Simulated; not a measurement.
CdSnAs2:

```
Sn Cd As
1.0
    -3.07305    3.07305    6.02116
     3.07305   -3.07305    6.02116
     3.07305    3.07305   -6.02116
Sn Cd As
2 2 4
Direct
  0.50000 0.50000 0.00000
  0.25000 0.75000 0.50000
  0.75000 0.25000 0.50000
  0.00000 0.00000 0.00000
  0.87500 0.37964 0.00464
  0.12964 0.12500 0.50464
  0.37500 0.87036 0.99536
  0.62036 0.62500 0.49536
```

The cell is a database's computed one.

```yaml
Program: an electronic-structure code
Task: relaxation of cell and atoms
Functional: PBEsol
Potentials_or_basis: built-in PAW
Cutoff: "420 eV (not typed: the program's choice for these potentials)"
k_mesh: 6 × 6 × 6
Occupations: fermi-dirac, width 0.05 eV
Spin: no spin polarisation
```

At the start: volume 28.43 Å³/atom.

How do energy, volume and symmetry change on relaxing?

It ends after 5 steps and the volume is 27.95 Å³/atom (-1.7 %); space group I-42d (No. 122, to 0.05 Å).

Step by step:
```tsv
step	energy change (eV)	largest force (eV/Å)	volume (Å³)
1	0.0000	0.1529	227.45
2	-0.0133	0.0986	221.72
3	-0.0179	0.0109	223.52
4	-0.0179	0.0028	223.60
5	-0.0172	0.0027	223.60
```

Final structure:
```
Sn Cd As
1.0
    -3.05167    3.05167    6.00267
     3.05167   -3.05167    6.00267
     3.05167    3.05167   -6.00267
Sn Cd As
2 2 4
Direct
  0.50000 0.50000 0.00000
  0.25000 0.75000 0.50000
  0.75000 0.25000 0.50000
  0.00000 0.00000 0.00000
  0.87500 0.37606 0.00106
  0.12606 0.12500 0.50106
  0.37500 0.87394 0.99894
  0.62394 0.62500 0.49894
```

Caveat: the plane-wave basis is chosen anew once the cell has moved, so the energies of steps on either side of that aren't comparable; the PAW data sets come from PBE, with cores solved anew for the run's functional, which leaves a small shift of forces and pressure.

The PBEsol cell relaxation behind this (8 atoms in its input) needed 40 s of wall time on 4 threads of Intel Xeon Platinum 8488C (Sapphire Rapids), with a peak memory of 1 GiB. Launch command: `dft run input.yaml --threads 4 --pin off --max-ram 11264MiB --backend cpu --events-out ev --progress --plain --runs-dir out`. The host was shared with other jobs. The program was a development build.
